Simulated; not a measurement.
**WN2: the cell at several levels of theory**

An exercise on one series of results from a longer session: the logs are not shown, and one member is left open.

Program: an electronic-structure code. PAW datasets, plane waves, zero pressure. Spin-unpolarised throughout; all numbers are computed.

## The cell

It is hexagonal, P6_3/mmc (No. 194); a = 2.923 Å, c = 7.761 Å in the conventional setting, 9.57 Å³ an atom. W has 6 N at 2.09 Å; N has 1 N at 1.40 Å and 3 W at 2.09 Å.

As a file:

```cif
data_structure
_symmetry_space_group_name_H-M 'P6_3/mmc'
_symmetry_Int_Tables_number 194
_cell_length_a 2.9226
_cell_length_b 2.9226
_cell_length_c 7.7614
_cell_angle_alpha 90.000
_cell_angle_beta 90.000
_cell_angle_gamma 120.000
_cell_volume 57.41
loop_
_atom_site_label
_atom_site_type_symbol
_atom_site_symmetry_multiplicity
_atom_site_Wyckoff_symbol
_atom_site_fract_x
_atom_site_fract_y
_atom_site_fract_z
_atom_site_occupancy
W1 W 2 d 0.33333 0.66667 0.75000 1
N1 N 4 e 0.00000 0.00000 0.90959 1
```

The first run:

File input.yaml:

```yaml
crystal:
  lattice:
    - [2.9225578915, 0.0, 0.0]
    - [-1.4612789458, 2.5310093781, 0.0]
    - [0.0, 0.0, 7.76139633]
  atoms:
    - { symbol: W, position: [0.33333333, 0.66666667, 0.75] }
    - { symbol: W, position: [0.66666667, 0.33333333, 0.25] }
    - { symbol: "N", position: [0.0, 0.0, 0.9095909] }
    - { symbol: "N", position: [0.0, 0.0, 0.0904091] }
    - { symbol: "N", position: [0.0, 0.0, 0.4095909] }
    - { symbol: "N", position: [0.0, 0.0, 0.5904091] }
kpoints:
  mp_grid: { grid: [12, 12, 4] }
hamiltonian:
  xc: pbe
scf:
  occupations: { method: fermi_dirac, width: 0.02 }
relax:
  f_tol: 0.005
  cell: {}
```

The run is started by

```bash
$ dft run input.yaml --threads 4 --pin off --max-ram 5529MiB --backend cpu --events-out ev --progress --plain --runs-dir out
```

Steps of the session up to this table: PBE: cell and atoms; Relaxing with r2SCAN; Relaxing with PBEsol; Relaxing with LDA.

One of the session's tables, all rows but one given; the rest of the session is left out.

| level | a (Å) | c (Å) | volume (Å³/atom) |
| --- | --- | --- | --- |
| PBE | 2.931 | 7.786 | 9.655 |
| r2SCAN | 2.916 | 7.747 | 9.507 |
| PBEsol | ? | ? | ? |
| LDA | 2.883 | 7.696 | 9.236 |

**Question.** Estimate the row for PBEsol.

The run gave: a (Å): 2.902; c (Å): 7.740; volume (Å³/atom): 9.405. In the column «a (Å)» it lies between LDA (2.883) and r2SCAN (2.916).

What this shows: From the start to the first minimum the volume moved by +0.9 %. LDA gives the smallest cell and PBE the largest; they differ by 4.5 % in volume, a mean of 1.5 % in length.

Wall-clock times with 6 atoms in the input: LDA relaxation, 12 s; PBEsol relaxation, 13 s; PBE relaxation, 15 s; r2SCAN relaxation, 22 s. They ran on 4 threads of Arm Neoverse V1. The times give a sense of scale, and aren't a controlled comparison. The hosts were shared, so the times are rough. The program was a development build.
